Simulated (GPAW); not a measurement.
# KI (Fm-3m) in GPAW: notebook, part 2 of 2

GPAW 26.7.0.

## Step 3: Equation of state, r2SCAN

run.py reads:

```python
from ase.eos import EquationOfState
from ase.io import Trajectory, read
from ase.units import GPa
from gpaw import GPAW, PW

atoms = read('KI.cif')

traj = Trajectory('eos.traj', 'w')
volumes, energies = [], []
for x in [0.94, 0.96, 0.98, 1.0, 1.02, 1.04, 1.06]:
    a = atoms.copy()
    a.set_cell(atoms.cell * x**(1 / 3), scale_atoms=True)
    calc = GPAW(mode=PW(600),
                xc='MGGA_X_R2SCAN+MGGA_C_R2SCAN',
                kpts={'size': (5, 5, 5), 'gamma': True},
                occupations={'name': 'fermi-dirac', 'width': 0.05},
                nbands=16,
                convergence={'density': 1e-05, 'energy': 1e-05},
                maxiter=150,
                txt=f'eos-{x:.2f}.txt')
    a.calc = calc
    energies.append(a.get_potential_energy(force_consistent=True))
    volumes.append(a.get_volume())
    p = -a.get_stress()[:3].mean() / GPa
    calc.write(f'eos-{x:.2f}.gpw')
    traj.write(a)
    print(f'{x:.2f} {volumes[-1]:10.4f} A^3 {energies[-1]:14.6f} eV {p:9.3f} GPa', flush=True)

v0, e0, B = EquationOfState(volumes, energies, eos='birchmurnaghan').fit()
print(f'V0 = {v0:.4f} A^3, E0 = {e0:.6f} eV, B0 = {B / GPa:.2f} GPa')
```

KI.cif reads:

```cif
data_KI
_cell_length_a 4.99609832
_cell_length_b 4.99609832
_cell_length_c 4.99609832
_cell_angle_alpha 60.00000000
_cell_angle_beta 60.00000000
_cell_angle_gamma 60.00000000
_space_group_name_H-M_alt 'P1'
_space_group_name_Hall 'P 1'
_space_group_IT_number 1
loop_
_space_group_symop_operation_xyz
'x,y,z'
loop_
_atom_site_label
_atom_site_type_symbol
_atom_site_symmetry_multiplicity
_atom_site_Wyckoff_symbol
_atom_site_fract_x
_atom_site_fract_y
_atom_site_fract_z
_atom_site_occupancy
I1 I 1 a 0.5000000000 0.5000000000 0.5000000000 1
K1 K 1 a 0.0000000000 0.0000000000 0.0000000000 1
```

Potentials or basis: GPAW PAW data sets (gpaw-data 1.2.1), pw.

On the command line:

```console
OMP_NUM_THREADS=1 python run.py
```

The program printed:

```text
__  _  _
 | _ |_)|_||  |
 |__||  | ||/\| - 26.7.0

Input parameters:
  mode=PW(ecut=600.0),
  convergence={'density': 1e-05, 'energy': 1e-05},
  kpts=MonkhorstPack(size=(5, 5, 5), gamma=True),
  maxiter=150,
  nbands=16,
  occupations=Occupations(name='fermi-dirac', width=0.05),
  xc=XC(name='MGGA_X_R2SCAN+MGGA_C_R2SCAN')

Diagonalizing LCAO Hamiltonian
Converting LCAO to pw mode

                     I

       K

Atoms  # Å, Bohr magnetons
|   | symbol |        x |        y |        z |    initial magnetic moments |
|---|--------|----------|----------|----------|-----------------------------|
| 0 |      I | 4.928575 | 2.845514 | 2.012082 | ( 0.0000,  0.0000,  0.0000) |
| 1 |      K | 0.000000 | 0.000000 | 0.000000 | ( 0.0000,  0.0000,  0.0000) |

Unit cell  # Å
| periodic |        x |        y |        z |  lengths |    angles |
|----------|----------|----------|----------|----------|-----------|
|      yes | 4.928575 | 0.000000 | 0.000000 | 4.928575 | 60.000000 |
|      yes | 2.464288 | 4.268271 | 0.000000 | 4.928575 | 60.000000 |
|      yes | 2.464288 | 1.422757 | 4.024165 | 4.928575 | 60.000000 |

Number of symmetries: 48
Symmetry operations  # r_c * U_cc + t_c -> r_c
|    | kind |            matrix            |
|----|------|------------------------------|
|  0 |  σ   |  1, 0, 0,  1, 0,-1,  1,-1, 0 |
|  1 |  C2  |  1, 0, 0,  1,-1, 0,  1, 0,-1 |
|  2 |  E   |  1, 0, 0,  0, 1, 0,  0, 0, 1 |
|  3 |  σ   |  1, 0, 0,  0, 0, 1,  0, 1, 0 |
|  4 |  C4  |  1, 0,-1,  1, 0, 0,  1,-1, 0 |
|  5 |  S6  |  1, 0,-1,  1,-1, 0,  1, 0, 0 |
|  6 |  σ   |  1, 0,-1,  0, 1,-1,  0, 0,-1 |
|  7 |  C3  |  1, 0,-1,  0, 0,-1,  0, 1,-1 |
|  8 |  S6  |  1,-1, 0,  1, 0, 0,  1, 0,-1 |
|  9 |  C4  |  1,-1, 0,  1, 0,-1,  1, 0, 0 |
| 10 |  C3  |  1,-1, 0,  0,-1, 1,  0,-1, 0 |
| 11 |  σ   |  1,-1, 0,  0,-1, 0,  0,-1, 1 |
| 12 |  σ   |  0, 1, 0,  1, 0, 0,  0, 0, 1 |
| 13 |  C4  |  0, 1, 0,  0, 1,-1, -1, 1, 0 |
| 14 |  C3  |  0, 1, 0,  0, 0, 1,  1, 0, 0 |
| 15 |  S6  |  0, 1, 0, -1, 1, 0,  0, 1,-1 |
| 16 |  C2  |  0, 1,-1,  1, 0,-1,  0, 0,-1 |
| 17 |  σ   |  0, 1,-1,  0, 1, 0, -1, 1, 0 |
| 18 |  S4  |  0, 1,-1,  0, 0,-1,  1, 0,-1 |
| 19 |  C4  |  0, 1,-1, -1, 1, 0,  0, 1, 0 |
| 20 |  C3  |  0, 0, 1,  1, 0, 0,  0, 1, 0 |
| 21 |  σ   |  0, 0, 1,  0, 1, 0,  1, 0, 0 |
| 22 |  S6  |  0, 0, 1,  0,-1, 1, -1, 0, 1 |
| 23 |  C4  |  0, 0, 1, -1, 0, 1,  0,-1, 1 |
| 24 |  S4  |  0, 0,-1,  1, 0,-1,  0, 1,-1 |
| 25 |  C3  |  0, 0,-1,  0, 1,-1,  1, 0,-1 |
| 26 |  C2  |  0, 0,-1,  0,-1, 0, -1, 0, 0 |
| 27 |  S6  |  0, 0,-1, -1, 0, 0,  0,-1, 0 |
| 28 |  S4  |  0,-1, 1,  1,-1, 0,  0,-1, 0 |
| 29 |  C4  |  0,-1, 1,  0, 0, 1, -1, 0, 1 |
| 30 |  C2  |  0,-1, 1,  0,-1, 0,  1,-1, 0 |
| 31 |  σ   |  0,-1, 1, -1, 0, 1,  0, 0, 1 |
| 32 |  C3  |  0,-1, 0,  1,-1, 0,  0,-1, 1 |
| 33 |  S6  |  0,-1, 0,  0, 0,-1, -1, 0, 0 |
| 34 |  S4  |  0,-1, 0,  0,-1, 1,  1,-1, 0 |
| 35 |  C2  |  0,-1, 0, -1, 0, 0,  0, 0,-1 |
| 36 |  C2  | -1, 1, 0,  0, 1, 0,  0, 1,-1 |
| 37 |  S6  | -1, 1, 0,  0, 1,-1,  0, 1, 0 |
| 38 |  S4  | -1, 1, 0, -1, 0, 1, -1, 0, 0 |
| 39 |  C3  | -1, 1, 0, -1, 0, 0, -1, 0, 1 |
| 40 |  S6  | -1, 0, 1,  0, 0, 1,  0,-1, 1 |
| 41 |  C2  | -1, 0, 1,  0,-1, 1,  0, 0, 1 |
| 42 |  C3  | -1, 0, 1, -1, 1, 0, -1, 0, 0 |
| 43 |  S4  | -1, 0, 1, -1, 0, 0, -1, 1, 0 |
| 44 |  C2  | -1, 0, 0,  0, 0,-1,  0,-1, 0 |
| 45 |  i   | -1, 0, 0,  0,-1, 0,  0, 0,-1 |
| 46 |  σ   | -1, 0, 0, -1, 1, 0, -1, 0, 1 |
| 47 |  C2  | -1, 0, 0, -1, 0, 1, -1, 1, 0 |

BZ-sampling:
  Number of BZ points: 125
  Number of IBZ points: 10

  Monkhorst-Pack size: [5, 5, 5]
  Monkhorst-Pack shift: [0, 0, 0]

K-points  # in reciprocal-cell coordinates
|   |                                coordinates |     weight |
|---|--------------------------------------------|------------|
| 0 | (  0.00000000,   0.00000000,   0.00000000) | 0.00800000 |
| 1 | (  0.20000000,   0.20000000,   0.00000000) | 0.04800000 |
| 2 | (  0.20000000,   0.20000000,   0.20000000) | 0.06400000 |
| 3 | (  0.40000000,   0.20000000,  -0.20000000) | 0.19200000 |
| 4 | (  0.40000000,   0.20000000,   0.20000000) | 0.09600000 |
| 5 | (  0.40000000,   0.40000000,  -0.40000000) | 0.19200000 |
| 6 | (  0.40000000,   0.40000000,  -0.20000000) | 0.09600000 |
| 7 | (  0.40000000,   0.40000000,   0.00000000) | 0.04800000 |
| 8 | (  0.40000000,   0.40000000,   0.20000000) | 0.19200000 |
| 9 | (  0.40000000,   0.40000000,   0.40000000) | 0.06400000 |

Plane wave coefficients: 2842
Cutoff: 600.0 eV

Spin-components: 1 (collinear spins)
Bands:           16
Projectors:      10
Spin-degeneracy: 2
Datatype:        complex128

Parallelization:
  kpt:    1
  domain: 1
  band:   1

Density:
  Valence electrons: 16.0
  Components: 1
  Grid points: [28 28 28]
  Charge: 0.0  # |e|

Potential:
  Grid points: [28 28 28]

species:
  I:
    name:    Iodine
    Z:       53.0
    valence: 7
    core:    46
    charge:  0.0  # [|e|]
    compensation charges:
      type: gauss
      rc: 0.37  # [Å]
      lmax: 2
    cutoffs:
      filter: 2.06  # [Å]
      core: 2.90  # [Å]
    projectors
    | kind |    occ | energy [eV] | rcut [Å] |
    |------|--------|-------------|----------|
    |   5s |  2.000 |     -17.382 |    1.164 |
    |   5p |  5.000 |      -7.088 |    1.164 |
    |    s |        |       9.829 |    1.164 |
    |    p |        |      20.123 |    1.164 |
    |    d |        |       0.000 |    1.164 |

    Using partial waves for I as LCAO basis

  K:
    name:    Potassium
    Z:       19.0
    valence: 9
    core:    10
    charge:  0.0  # [|e|]
    compensation charges:
      type: gauss
      rc: 0.35  # [Å]
      lmax: 2
    cutoffs:
      filter: 1.91  # [Å]
      core: 1.27  # [Å]
    projectors
    | kind |    occ | energy [eV] | rcut [Å] |
    |------|--------|-------------|----------|
    |   3s |  2.000 |     -35.338 |    1.122 |
    |   4s |  1.000 |      -2.319 |    1.122 |
    |   3p |  6.000 |     -18.813 |    1.106 |
    |    p |        |       8.398 |    1.106 |
    |    d |        |       0.000 |    0.937 |

    Using partial waves for K as LCAO basis

Reference energy: -209923.048885  # eV

eigensolver:
  PPCG
  Converge bands: occupied
  niter=2

density mixing:
  MSR1-Mixer
  Pratt-step length: 0.05
  Maximum mixing coefficient: 0.75
  Old densities: 10
  SVD Regularization: 0.005
  Good broyden scale: 1.0
  Trust region scale: 1.0
  Backstep threshold: 4.0
  History deletion threshold: 6.0
  Fourier metric: weight=20.0, sigma=0.015

occupation numbers:
  Fermi-Dirac:
    width: 0.0500  # eV

poisson solver:
  ecut: 4800.0  # eV

xc functional:
  name: MGGA_X_R2SCAN+MGGA_C_R2SCAN with 2 nearest neighbor stencil

convergence criteria:
- Maximum integral of absolute [dens]ity change: 1e-05 electrons / valence electron
- Maximum [total energy] change in last 3 cyles: 1e-05 eV / valence electron
- Maximum integral of absolute [eigenst]ate change: 4e-08 eV^2 / valence electron
maximum number of iterations: 150

SCF iterations
|iter     | |      energy | eigst |  dens |
|---------|-|-------------|-------|-------|
|iter:   1| |  -30.383722 | -0.07 |       |
|iter:   2| |  -26.373349 | -1.46 | -1.41 |
|iter:   3| |  -26.340461 | -2.14 | -1.35 |
|iter:   4| |  -26.361771 | -2.69 | -1.59 |
|iter:   5| |  -26.338369 | -2.84 | -1.62 |
|iter:   6| |  -26.337121 | -4.07 | -2.19 |
|iter:   7| |  -26.336793 | -4.51 | -2.42 |
|iter:   8| |  -26.336785 | -6.13 | -3.03 |
|iter:   9| |  -26.336778c| -6.10 | -3.29 |
|iter:  10| |  -26.336778c| -7.85c| -4.48 |
|iter:  11| |  -26.336778c| -8.44c| -5.15c|

Converged in 11 steps
Energy contributions relative to reference atoms: (reference = -209923.048885)

Energy contributions:
  Kinetic:          -5.546819
  Coulomb:           6.486209
  Zero:             -1.062789
  External:          0.000000
  Xc:              -26.213379
  Entropy:          -0.000000
  Spinorbit:         0.000000
  ----------------------------
  Free energy:     -26.336778
  Extrapolated:    -26.336778

dipole moment: (-35.959323, -20.761125, -14.680332)  # |e|*Ang

Fermi level: 1.639
Eigenvalues  # (at kpt = [0.000, 0.000, 0.000])
| band index |      eig [eV] | occ [0-2] |
|------------|---------------|-----------|
|          0 |       -29.141 |     2.000 |
|          1 |       -11.889 |     2.000 |
|          2 |       -11.889 |     2.000 |
|          3 |       -11.889 |     2.000 |
|          4 |       -10.461 |     2.000 |
|          5 |         0.385 |     2.000 |
[... 8 lines left out ...]
|         14 |        10.787 |     0.000 |
|         15 |        14.484 |     0.000 |

Gap: 4.729 eV
Transition (v -> c):
  (s=0, k=0, n=7, [0.00, 0.00, 0.00]) -> (s=0, k=0, n=8, [0.00, 0.00, 0.00])
No difference between direct/indirect transitions

Stress tensor  # eV/Ang^3
|         x |         y |         z |
|-----------|-----------|-----------|
| -0.004480 |  0.000000 | -0.000000 |
|  0.000000 | -0.004480 |  0.000000 |
|  0.000000 | -0.000000 | -0.004480 |

# Writing to eos-0.96.gpw (mode='')
```

What came out:

```yaml
Equilibrium_volume: "44.56 Å³/atom (rough: see the caveat)"
Bulk_modulus: 12.3 GPa (rough)
```

Energy against volume, from the lowest point:
```tsv
volume (Å³/atom)	energy (meV/atom)
41.445	9.59
42.327	4.64
43.209	1.56
44.091	0.06
44.973	0.00
45.854	1.21
46.736	3.57
```

Caveat: the PAW data sets were made with another functional, which shifts forces and pressure a little.

## Step 4: Equation of state, LDA

run.py: that of step 3 with these lines changed.

```diff
@@ -1 +1,3 @@
+import spglib
+from ase import Atoms
 from ase.eos import EquationOfState
@@ -6,2 +8,5 @@
 atoms = read('KI.cif')
+cell, positions, numbers = spglib.find_primitive(
+    (atoms.cell[:], atoms.get_scaled_positions(), atoms.numbers), symprec=1e-4)
+atoms = Atoms(numbers, cell=cell, scaled_positions=positions, pbc=True)
 
@@ -13,6 +18,7 @@
     calc = GPAW(mode=PW(600),
-                xc='MGGA_X_R2SCAN+MGGA_C_R2SCAN',
+                xc='LDA',
                 kpts={'size': (5, 5, 5), 'gamma': True},
                 occupations={'name': 'fermi-dirac', 'width': 0.05},
-                nbands=16,
+                setups={'I': 'v3'},
+                nbands=-8,
                 convergence={'density': 1e-05, 'energy': 1e-05},
```

KI.cif reads:

```cif
data_KI
_cell_length_a 7.06555000
_cell_length_b 7.06555000
_cell_length_c 7.06555000
_cell_angle_alpha 90.00000000
_cell_angle_beta 90.00000000
_cell_angle_gamma 90.00000000
_space_group_name_H-M_alt 'Fm-3m'
_space_group_name_Hall '-F 4 2 3'
_space_group_IT_number 225
loop_
_space_group_symop_operation_xyz
'x,y,z'
'-x,-y,-z'
'-y,x,z'
'y,-x,-z'
'-x,-y,z'
'x,y,-z'
'y,-x,z'
'-y,x,-z'
'x,-y,-z'
'-x,y,z'
'-y,-x,-z'
'y,x,z'
'-x,y,-z'
'x,-y,z'
'y,x,-z'
'-y,-x,z'
'z,x,y'
'-z,-x,-y'
'z,-y,x'
'-z,y,-x'
'z,-x,-y'
'-z,x,y'
'z,y,-x'
'-z,-y,x'
'-z,x,-y'
'z,-x,y'
'-z,-y,-x'
'z,y,x'
'-z,-x,y'
'z,x,-y'
'-z,y,x'
'z,-y,-x'
'y,z,x'
'-y,-z,-x'
'x,z,-y'
'-x,-z,y'
'-y,z,-x'
'y,-z,x'
'-x,z,y'
'x,-z,-y'
'-y,-z,x'
'y,z,-x'
'-x,-z,-y'
'x,z,y'
'y,-z,-x'
'-y,z,x'
'x,-z,y'
'-x,z,-y'
'x,y+1/2,z+1/2'
'-x,-y+1/2,-z+1/2'
'-y,x+1/2,z+1/2'
'y,-x+1/2,-z+1/2'
[... 63 lines left out ...]
'-z+1/2,y,-x+1/2'
'z+1/2,-x,-y+1/2'
'-z+1/2,x,y+1/2'
'z+1/2,y,-x+1/2'
'-z+1/2,-y,x+1/2'
'-z+1/2,x,-y+1/2'
'z+1/2,-x,y+1/2'
'-z+1/2,-y,-x+1/2'
'z+1/2,y,x+1/2'
'-z+1/2,-x,y+1/2'
'z+1/2,x,-y+1/2'
'-z+1/2,y,x+1/2'
'z+1/2,-y,-x+1/2'
'y+1/2,z,x+1/2'
'-y+1/2,-z,-x+1/2'
'x+1/2,z,-y+1/2'
'-x+1/2,-z,y+1/2'
'-y+1/2,z,-x+1/2'
'y+1/2,-z,x+1/2'
'-x+1/2,z,y+1/2'
'x+1/2,-z,-y+1/2'
'-y+1/2,-z,x+1/2'
'y+1/2,z,-x+1/2'
'-x+1/2,-z,-y+1/2'
'x+1/2,z,y+1/2'
'y+1/2,-z,-x+1/2'
'-y+1/2,z,x+1/2'
'x+1/2,-z,y+1/2'
'-x+1/2,z,-y+1/2'
'x+1/2,y+1/2,z'
'-x+1/2,-y+1/2,-z'
'-y+1/2,x+1/2,z'
'y+1/2,-x+1/2,-z'
'-x+1/2,-y+1/2,z'
'x+1/2,y+1/2,-z'
'y+1/2,-x+1/2,z'
'-y+1/2,x+1/2,-z'
'x+1/2,-y+1/2,-z'
'-x+1/2,y+1/2,z'
'-y+1/2,-x+1/2,-z'
'y+1/2,x+1/2,z'
'-x+1/2,y+1/2,-z'
'x+1/2,-y+1/2,z'
'y+1/2,x+1/2,-z'
'-y+1/2,-x+1/2,z'
'z+1/2,x+1/2,y'
'-z+1/2,-x+1/2,-y'
'z+1/2,-y+1/2,x'
'-z+1/2,y+1/2,-x'
'z+1/2,-x+1/2,-y'
'-z+1/2,x+1/2,y'
'z+1/2,y+1/2,-x'
'-z+1/2,-y+1/2,x'
'-z+1/2,x+1/2,-y'
'z+1/2,-x+1/2,y'
'-z+1/2,-y+1/2,-x'
'z+1/2,y+1/2,x'
'-z+1/2,-x+1/2,y'
'z+1/2,x+1/2,-y'
'-z+1/2,y+1/2,x'
'z+1/2,-y+1/2,-x'
'y+1/2,z+1/2,x'
'-y+1/2,-z+1/2,-x'
'x+1/2,z+1/2,-y'
'-x+1/2,-z+1/2,y'
'-y+1/2,z+1/2,-x'
'y+1/2,-z+1/2,x'
'-x+1/2,z+1/2,y'
'x+1/2,-z+1/2,-y'
'-y+1/2,-z+1/2,x'
'y+1/2,z+1/2,-x'
'-x+1/2,-z+1/2,-y'
'x+1/2,z+1/2,y'
'y+1/2,-z+1/2,-x'
'-y+1/2,z+1/2,x'
'x+1/2,-z+1/2,y'
'-x+1/2,z+1/2,-y'
loop_
_atom_site_label
_atom_site_type_symbol
_atom_site_symmetry_multiplicity
_atom_site_Wyckoff_symbol
_atom_site_fract_x
_atom_site_fract_y
_atom_site_fract_z
_atom_site_occupancy
I1 I 4 b 0.5000000000 0.0000000000 0.0000000000 1
K1 K 4 a 0.0000000000 0.0000000000 0.0000000000 1
```

Potentials or basis: the program's PAW data sets (release 1.2.1) made for this functional, newer versions, pw.

On the command line:

```console
OMP_NUM_THREADS=1 python run.py
```

The run converged. Its results:

* Equilibrium volume: 39.58 Å³/atom (rough: see the caveat)
* Bulk modulus: 16.1 GPa (rough)

Energy against volume, from the lowest point:
| volume (Å³/atom) | energy (meV/atom) |
| --- | --- |
| 41.445 | 0.00 |
| 42.327 | 4.32 |
| 43.209 | 9.95 |
| 44.091 | 16.70 |
| 44.973 | 24.43 |
| 45.854 | 33.02 |
| 46.736 | 42.36 |

Caveat: the minimum lies near or beyond the end of the volumes run.

## Step 5: Comparison with measurements

Step 2. A measured gap of KI is 6.32 eV (a printed reference work, monograph); the calculated 3.61 eV misses it by -2.71 eV. The value is that of PBE, without temperature or zero-point motion. Semilocal functionals fall short of measured gaps as a rule.
